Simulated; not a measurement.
The system is YHg.

```
Hg Y
1.0
     3.68000    0.00000    0.00000
     0.00000    3.68000    0.00000
     0.00000    0.00000    3.68000
Hg Y
1 1
Direct
  0.00000 0.00000 0.00000
  0.50000 0.50000 0.50000
```

```yaml
Program: an electronic-structure code
Task: relaxation of cell and atoms
Functional: BLYP
Potentials_or_basis: built-in PAW
Cutoff: "420 eV (not typed: the program's choice for these potentials)"
k_mesh: 7 × 7 × 7
Occupations: fermi-dirac, width 0.05 eV
Spin: no spin polarisation
```

At the start: volume 24.92 Å³/atom.

Where does the relaxation end?

It ends after 5 steps and the volume is 27.08 Å³/atom (+8.7 %); space group Pm-3m (No. 221, to 0.05 Å).

The path:
```
step  energy change (eV)  largest force (eV/Å)  volume (Å³)
   1              0.0000                0.0000        49.84
   2             -0.0503                0.0000        57.03
   3             -0.0744                0.0000        54.63
   4             -0.0751                0.0000        54.17
   5             -0.0757                0.0000        54.17
```

Final structure:
```yaml
crystal:
  lattice:
    - [3.78370, 0.00000, 0.00000]
    - [0.00000, 3.78370, 0.00000]
    - [0.00000, 0.00000, 3.78370]
  atoms:
    - { symbol: Hg, position: [0.00000, 0.00000, 0.00000] }
    - { symbol: Y, position: [0.50000, 0.50000, 0.50000] }
```

Caveat: the plane-wave basis is chosen anew once the cell has moved, so the energies of steps on either side of that aren't comparable; the PAW data sets come from PBE, with cores solved anew for the run's functional, which leaves a small shift of forces and pressure.

The BLYP cell relaxation behind this (2 atoms in its input) took 4.7 s of wall time on 2 threads of Arm Neoverse V1, with a peak memory of 0.33 GiB. Launch command: `dft run input.yaml --threads 2 --pin off --max-ram 5632MiB --backend cpu --events-out ev --progress --plain --runs-dir out`. The host was shared, so the time is rough. The program was a development build.
